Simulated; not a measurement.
**Br: the effect of target pressure**

Crystal: Br.

```
CELL_PARAMETERS angstrom
3.36325 -2.32255 0.00000
3.36325 2.32255 0.00000
0.00000 0.00000 8.70230
ATOMIC_POSITIONS crystal
Br 0.36510 0.63490 0.39010
Br 0.13490 0.86510 0.89010
Br 0.63490 0.36510 0.60990
Br 0.86510 0.13490 0.10990
```

Alike in all runs:

```yaml
Program: an electronic-structure code
Task: relaxation of cell and atoms
Functional: PBEsol
Potentials_or_basis: built-in PAW
Cutoff: "420 eV (not typed: the program's choice for these potentials)"
k_mesh: 7 × 7 × 3
Occupations: fermi-dirac, width 0.05 eV
Spin: no spin polarisation
```

Each run relaxes the cell or the atoms first.

**Question.** One run gave: relaxed volume 18.18 Å³/atom; gap on the mesh 0.35 eV. Which target pressure did it use?
A. 0 GPa
B. 30 GPa
C. 5 GPa
D. 10 GPa
E. 20 GPa

**Answer.** B.

```tsv
target pressure	relaxed volume (Å³/atom)	gap on the mesh (eV)
0 GPa	30.89	1.22
2 GPa	26.74	1.13
5 GPa	24.33	1.03
10 GPa	22.11	0.90
20 GPa	19.67	0.61
30 GPa	18.18	0.35
```

Caveats: odd divisions of the mesh miss points on the zone boundary, where band edges often lie, so the gap on the mesh can be too wide; the plane-wave basis is chosen anew once the cell has moved, so the energies of steps on either side of that aren't comparable; the PAW data sets come from PBE, with cores solved anew for the run's functional, which leaves a small shift of forces and pressure; the volume moved by over 15 % (some runs).

A k mesh can miss the band edges.

Timing: 6 timed runs behind this (PBEsol cell relaxation; inputs of 4 atoms) took 22 to 32 s of wall time each (median 27 s), on 2 threads of Arm Neoverse V2. Launch command: `dft run input.yaml --threads 2 --pin off --max-ram 5632MiB --backend cpu --events-out ev --progress --plain --runs-dir out`. The hosts were shared, so the times are rough. The program was a development build.
